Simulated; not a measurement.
# VS2: how the settings move a single-point run

How sensitive is a single-point run of VS2 to its settings? A reference run comes first, then one run with altered input.

Computed with an electronic-structure code (reference: DFT, PBE, PAW with the program's default frozen-core files, scalar-relativistic, unless a step's input says otherwise).

## 1. The structure to begin with

The structure is trigonal, space group P-3m1 (No. 164). The conventional cell has a = 3.455 Å, b = 3.455 Å, c = 6.270 Å, α = 90.00°, β = 90.00°, γ = 120.00°. V (site symmetry -3m) has 6 S at 2.50 Å as nearest neighbours. S (site symmetry 3m) has 3 V at 2.50 Å as nearest neighbours.

Coordinates:

```
CELL_PARAMETERS angstrom
3.45513 0.00000 0.00000
-1.72756 2.99223 0.00000
0.00000 0.00000 6.26961
ATOMIC_POSITIONS crystal
V 0.00000 0.00000 0.00000
S 0.66667 0.33333 0.76062
S 0.33333 0.66667 0.23938
```

## 2. Baseline

File input.yaml:

```yaml
crystal:
  lattice:
    - [3.4551265418, 0.0, 0.0]
    - [-1.7275632709, 2.9922273585, 0.0]
    - [0.0, 0.0, 6.2696063115]
  atoms:
    - { symbol: V, position: [0.0, 0.0, 0.0], spin: -2.0 }
    - { symbol: S, position: [0.6666666667, 0.3333333333, 0.76062333] }
    - { symbol: S, position: [0.3333333333, 0.6666666667, 0.23937667] }
magnetization:
  spin_polarized: true
kpoints:
  mp_grid: { grid: [9, 9, 5] }
scf:
  occupations: { method: fermi_dirac, width: 0.05 }
  lower_state_search: "off"
hamiltonian:
  xc: pbe
  pseudopotentials: { kind: paw }
output:
  forces: true
  stress: true
  eigenvalues: true
  populations: true
  write_density: true
  write_potential: true
  elf: true
  volumetric_format: npy
```

Run with:

```bash
$ dft run input.yaml --threads 2 --pin off --max-ram 6144MiB --backend cpu --events-out ev --progress --plain --runs-dir out
```

From the output:

```text
[...]
Basis set: ecut = 420 eV, 1275 PW (Γ), exchange–correlation on 48×48×90 points (8 copies of the dense FFT grid, shifted against one another)
[...]
Magnetic group: BNS 164.85 (UNI 1315), of the structure as read, at distance tolerance 4.0e-5 Å
k-points: 50 of 405
[...]
SCF iter   1: F=—  HF=-4718.883280 eV  |F-HF|=—  |Δ(HF+E_count)|=         —  Δρ=3.29e-2 (↑3.26e-2 ↓3.29e-2)  dr2=2.00e0  dr2_m=4.84e-1  M=-1.054 μB ∫|m|=1.759 μB  β_m=0.30  ethr=3.10e-3  ⟨swp⟩=5.2  Hψ=8691  notcnv=0
preconditioner: auto → Kerker (q_TF=auto, 2.328 Å⁻¹)  [metal: Δε(μ)=0.100 eV  Ē_g=7.367 eV  σ=0.050 eV  W_gap=0.43  n_scr=22 (ndim 8)  ℏωp=19.0 eV  f_vac=0.014  D(μ)=1.25/eV (n_scr^D=2)]
[...]
SCF iter   2: F=—  HF=-4718.826622 eV  |F-HF|=—  |Δ(HF+E_count)|=   5.67e-2  Δρ=2.74e-2 (↑2.29e-2 ↓2.74e-2)  dr2=1.11e0  dr2_m=2.84e-1  M=-1.043 μB ∫|m|=1.707 μB  β_m=0.30  ethr=3.10e-3  ⟨swp⟩=1.5  Hψ=2806  notcnv=0
[...]
SCF iter  16: F=-4718.680959 eV  HF=-4718.680959 eV  |F-HF|=6.00e-8  |Δ(HF+E_count)|=   2.79e-8  Δρ=6.19e-6 (↑1.86e-6 ↓6.19e-6)  dr2=6.65e-8  dr2_m=3.48e-9  M=-1.006 μB ∫|m|=1.653 μB  β_m=0.97  ethr=4.00e-10  ⟨swp⟩=9.2  Hψ=9870  notcnv=0
SCF iter  17: F=-4718.680959 eV  HF=-4718.680959 eV  |F-HF|=2.00e-9  |Δ(HF+E_count)|=   1.43e-9  Δρ=1.10e-6 (↑7.16e-7 ↓1.10e-6)  dr2=2.36e-9  dr2_m=8.98e-11  M=-1.006 μB ∫|m|=1.653 μB  ethr=2.66e-10  ⟨swp⟩=6.0  Hψ=9274  notcnv=0
[...]
SCF converged after 17 iterations
Magnetization: -1.0065 μB (11.9968 up, 13.0032 down)
[...]
Free energy (F): -4718.680959 eV
[...]
E sigma→0 (E₀):  -4718.675243 eV
[...]
Fermi energy:    6.051556 eV
[...]
  P = ⅓ Tr σ = -11.3886 GPa (-113.886 kbar)
[...]
```

Run time: 7.2 s. Hardware: 2 threads of Arm Neoverse V1, shared host; peak memory 0.39 GiB.

## 3. A run with other settings

input.yaml: that of step 2 with these lines changed.

```diff
@@ -16,2 +16,4 @@
   lower_state_search: "off"
+  convergence: { dr2_threshold: 0.0001 }
+  algorithm: density_mixing
 hamiltonian:
@@ -19,2 +21,3 @@
   pseudopotentials: { kind: paw }
+  hubbard: { sites: [{ species: V, l: d, u_eff: 4.0 }], double_counting: amf }
 output:
@@ -24,5 +27 @@
   populations: true
-  write_density: true
-  write_potential: true
-  elf: true
-  volumetric_format: npy
```

Run with:

```bash
$ dft run input.yaml --threads 2 --pin off --max-ram 6144MiB --backend cpu --events-out ev --progress --plain --runs-dir out
```

Output, shortened:

```text
Warning: scf.convergence.dr2_threshold = 1e-4 eV is looser than this run's default, which is 1e-7 eV or tighter. The error in the forces grows as the threshold's square root, so leave the key out unless less accurate forces are enough
Warning: output.stress: scf.convergence.dr2_threshold = 1e-4 eV is looser than the 3e-10 eV advised for a printed stress (1e-10 eV for each atom of the cell: 3). What an SCF threshold leaves in a stress goes as its square root, and in the free energy as the threshold itself, and one [...]
V: projections on atomic orbitals take those of the free atom [Ne] 3s2 3p6 3d3 4s2, of charge +0.00 (hamiltonian.pseudopotentials.projection_atoms); the dataset's partial waves leave at most 5.8e-7 of an orbital's norm unspanned inside its sphere
S: projections on atomic orbitals take those of the free atom [Ne] 3s2 3p4, of charge +0.00 (hamiltonian.pseudopotentials.projection_atoms); the dataset's partial waves leave at most 1.6e-7 of an orbital's norm unspanned inside its sphere
[...]
Pseudopotentials: kind: paw
Pseudopotential: V, paw, valence charge 13, recommended cutoff 420 eV (normal)
Pseudopotential: S, paw, valence charge 6, recommended cutoff 420 eV (normal)
Functional definition: PBE
[...]
Crystal: 3 atoms, lattice volume = 64.818 Å³
Basis set: ecut = 420 eV, 1275 PW (Γ), exchange–correlation on 48×48×90 points (8 copies of the dense FFT grid, shifted against one another)
Bands: 18, of which v1, the nominal top of the filled ones, is band 13 counted from 1 (12 counted from 0)
Symmetry: 12 space group operations
Space group: P-3m1 (ITA 164), of the structure as read, at distance tolerance 4.0e-5 Å
[...]
SCF iter  21: F=-4719.351230 eV  HF=-4719.351231 eV  |F-HF|=1.12e-6  |Δ(HF+E_count)|=   1.26e-5  Δρ=1.85e-5 (↑1.77e-5 ↓1.85e-5)  dr2=1.36e-6  dr2_m=1.94e-9  M=-0.999 μB ∫|m|=1.061 μB  ethr=1.17e-8  ⟨swp⟩=1.4  Hψ=5773  notcnv=0
[...]
SCF converged after 21 iterations
Magnetization: -0.9986 μB (12.0007 up, 12.9993 down)
Absolute magnetization: 1.0906 μB (∫|ρ↑−ρ↓|, with the PAW one-centre terms)
Spin contamination: 0.0263 ħ² per cell (⟨S²⟩ above its minimum at these occupations)
Per-site moments (μB) at R_I (Å): [(-0.6363882038566274, 1.0297385554577796), (-0.09639320839401305, 1.0297385554577796), (-0.09639320839401294, 1.0297385554577796)]
Free energy (F): -4719.351230 eV
[...]
E sigma→0 (E₀):  -4719.350223 eV
Entropy (-TS):   -0.002014 eV (-0.671 meV/atom)
Fermi energy:    6.258287 eV
[...]
DFT+U double counting: amf (around mean field; hamiltonian.hubbard.double_counting)
--- Forces (eV/Å), atoms counted from 1 ---
  atom   1  V      0.00000000     0.00000000     0.00000000
  atom   2  S      0.00000000     0.00000000     1.55293126
  atom   3  S     -0.00000000    -0.00000000    -1.55293126
[...]
--- Stress (GPa, compression-positive) ---
       -7.189142       0.000000      -0.000000
       -0.000000      -7.189142      -0.000000
       -0.000000      -0.000000     -10.812964
  P = ⅓ Tr σ = -8.3971 GPa (-83.971 kbar)
--- Band table (eV; the first three rows and the last of 100) ---
  k-point 0 ↑: bands = ["-58.5870", "-32.7623", "-32.7623", "-31.5751", "-7.1651", "-5.9749", "1.4599", "3.1771", "3.1771", "5.5919", "6.2283", "6.2283", "6.4372", "6.4372", "8.0363", "8.4272", "8.4272", "12.0080"]
[...]
Occupation matrices written to <dir>
--- Löwdin populations: 3 sites ---
  site symbol       q [e]    m [muB]
     0      V     12.0693    -0.7140
     1      S      6.3779    -0.1401
     2      S      6.3779    -0.1401
  spilling = 0.006997 (of n_electrons = 25.000000)
```

Run time: 8.9 s. Hardware: 2 threads of Arm Neoverse V1, shared host; peak memory 0.43 GiB.

## 4. A look at that input

The run converged and reported no error, with warnings (force scf threshold loose, stress scf threshold loose). Its log warns: «scf.convergence.dr2_threshold = 1e-4 eV is looser than this run's default, which is 1e-7 eV or tighter. The error in the forces grows as the threshold's square root ...»

The suspect setting: scf.convergence.dr2_threshold is 0.0001. The threshold is looser than the default, so the loop may stop short of self-consistency.

The way back: delete scf.convergence.dr2_threshold (the default then holds).

Changing the convergence setting, solver and Hubbard U moves the energy by -223.4 meV/atom, and the pressure goes from -11.4 to -8.4 GPa, the absolute moment goes from 1.65 to 1.09 μB and the largest force goes from 1.47 to 1.55 eV/Å. The U term adds an energy of its own, so the shift says nothing about which run is better.

## 5. Comparison

| run | ending | energy change | pressure (GPa) | abs. moment (μB) | force (eV/Å) | cycles | time |
| --- | --- | --- | --- | --- | --- | --- | --- |
| reference | converged | 0 | -11.4 | 1.65 | 1.47 | 17 | 7.2 s |
| 1: dr2_threshold 0.0001, scf.algorithm density_mixing, hubbard.sites [{species: V, l: d, u_eff: 4.0}], hubbard.double_counting amf | converged | -223.4 meV/atom (U changed: no physical gain or loss) | -8.4 | 1.09 | 1.55 | 21 | 8.9 s |

Times don't compare one to one where runs were asked for different outputs or read a saved state (see the inputs); cycles may leave out searches for a lower state.

Residual by cycle in the longest SCF loop of each run; runs are numbered as in the table. The quantity is the density residual dr2, in eV.

| cycle | reference | run 1 |
| --- | --- | --- |
| 1 | 2 | 2 |
| 3 | 0.336 | 0.383 |
| 5 | 0.0248 | 0.0131 |
| 6 | 0.00613 | 0.00467 |
| 8 | 3.9e-4 | 0.00193 |
| 10 | 0.0073 | 0.00833 |
| 12 | 1.5e-5 | 0.0125 |
| 14 | 9.8e-7 | 0.0313 |
| 16 | 6.7e-8 | 0.0116 |
| 17 | 2.4e-9 | 0.00118 |
| 19 | - | 5.8e-5 |
| 21 | - | 1.4e-6 |

Changing the convergence setting, solver and Hubbard U moves the energy by -223.4 meV/atom, and the pressure goes from -11.4 to -8.4 GPa, the absolute moment goes from 1.65 to 1.09 μB and the largest force goes from 1.47 to 1.55 eV/Å. The U term adds an energy of its own, so the shift says nothing about which run is better. A changed U is a change of model: its shifts are not errors of convergence.
